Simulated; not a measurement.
**A point defect in TaN**

The calculation used an electronic-structure code, DFT PBE, scalar-relativistic, plane waves, PAW. Settings: 420 eV cutoff, 5×5×5 k-mesh, Gaussian smearing of 0.10 eV, no spin polarisation.

Host crystal, relaxed:

```
Ta N
1.0
     5.26356    0.00000    0.00000
    -2.63178    4.55838    0.00000
     0.00000    0.00000    2.92180
Ta N
3 3
Direct
  0.00000 0.00000 0.00000
  0.33333 0.66667 0.50000
  0.66667 0.33333 0.50000
  0.50000 0.00000 0.00000
  0.50000 0.50000 0.00000
  0.00000 0.50000 0.00000
```

Supercell of 18 atoms, rows in host cell vectors: 1 0 1; 0 1 1; -1 -1 1. Atoms relax at the host's cell, keeping the symmetry that the supercell leaves at the site. The cell is small, so energies carry finite-size errors of tenths of an eV. The host is a metal. Atoms are taken from and returned to the elements' standard states.

A cell with an odd number of electrons and no spin polarisation is a metal by construction and may be lower with spin. Spin-orbit coupling is left out, which matters for the bands and energies of heavy elements.

The defect is a foreign atom on a Ta site at (0.000, 0.000, 0.000) of the host cell.

```json
{"charge": "0", "E_f at the valence band top (eV)": "1.80", "moment (μB)": "0.00", "largest move (Å)": "0.07", "atoms near the site": "6 N at 2.70 Å, 2 Ta at 2.87 Å"}
```

Which element is it? Judge by the nearest distance in charge 0 and covalent radii.
A. W
B. Ru
C. Se
D. O
E. Pt

A. The nearest neighbour is N at 2.70 Å, and the summed covalent radii with N are 1.37 Å for O, 2.07 Å for Pt, 2.17 Å for Ru, 1.91 Å for Se, 2.33 Å for W, so W fits best. Bonds can miss such sums by a tenth of an ångström or more.

This form isn't the usual stable structure of the compound.

Run times: 5 of the runs behind this took 3.5 to 28 s of wall time each (median 5.4 s), on 1 to 4 threads of AMD EPYC 9B14 (Zen 4) or Intel Xeon at 2.6 GHz (Ice Lake), where recorded. Of these: PBE single point, 5.8 s on 4 threads; PBE relaxation, 28 s on 4 threads. Launch command of the longest: `dft run input.yaml --threads 4 --pin off --max-ram 10240MiB --backend cpu --events-out ev --progress --plain --runs-dir out`. This isn't a like-for-like benchmark. Some machines were shared, and the program was a development build.
